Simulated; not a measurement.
**CsCl: a vibration from a frozen displacement**

These are results of DFT r2SCAN, scalar-relativistic, plane waves, PAW, not measurements. The runs took a 500 eV cutoff, a Γ-centred 6×6×6 mesh and Gaussian smearing (0.05 eV). Spin–orbit coupling is left out, which matters for the heavy elements here. No spin polarisation. Energies are free energies at this smearing, counted from the undisturbed cell; pressure is positive in compression.

Reference structure (relaxed at this level; this rock-salt form isn't the usual structure):

```
Cs Cl
1.0
     0.00000    3.50694    3.50694
     3.50694    0.00000    3.50694
     3.50694    3.50694    0.00000
Cs Cl
1 1
Direct
  0.00000 0.00000 0.00000
  0.50000 0.50000 0.50000
```

Every Cl atom is moved by x along the Cartesian unit vector (0.000, 0.000, -1.000); the cell and all other atoms stay fixed. The cell's volume is 86.26 Å³; the moved atoms weigh 35.450 u together and the others 132.905 u. Some rows repeat others by symmetry and weren't run.

```
  x (Å)  ΔE (meV/cell) total force on the moved atoms along the move (eV/Å) pressure (GPa)
-0.2000          21.60                                                0.2280          0.1279
-0.1750          16.32                                                0.1945          0.0867
-0.1500          11.85                                                0.1631          0.0515
-0.1250           8.15                                                0.1333          0.0219
-0.1000           5.18                                                0.1050         -0.0020
-0.0750           2.89                                                0.0778         -0.0205
-0.0500           1.28                                                0.0514         -0.0336
-0.0250           0.32                                                0.0256         -0.0415
 0.0000           0.00                                                0.0000         -0.0441
 0.0250           0.32                                               -0.0256         -0.0415
 0.0500           1.28                                               -0.0514         -0.0336
 0.0750           2.89                                               -0.0778         -0.0205
 0.1000           5.18                                               -0.1050         -0.0020
 0.1250           8.15                                               -0.1333          0.0219
 0.1500          11.85                                               -0.1631          0.0515
 0.1750          16.32                                               -0.1945          0.0867
 0.2000          21.60                                               -0.2280          0.1279
```

Question: What frequency belongs to this motion?

Answer: The force constant is k = −dF/dx = 1.024 eV/Å², from the parabola through x = -0.0250, 0 and 0.0250. In every cell the moved atoms swing against the rest, so the mass is μ = m₁m₂/(m₁ + m₂) = 27.985 u, and ν̃ = 521.5 cm⁻¹ × √(|k|/μ) = 100 cm⁻¹. To first order in x, and within 1 %, the force on every atom lies along the move and, within each of the two groups, in proportion to the atom's mass, so this is itself a mode at the zone centre of this cell, taken without macroscopic field (the transverse frequency in a polar insulator).

Question: How far does the harmonic law reach?

Answer: At x = -0.200 Å, kx²/2 = 20.48 meV against the computed 21.60 meV (+5.5 %): the well is still close to harmonic there.

Run times: 9 of the runs behind this (r2SCAN single point; inputs of 2 atoms) took 4 to 10 s of wall time each (median 9.3 s), on one thread (processor not recorded). The program was a development build.
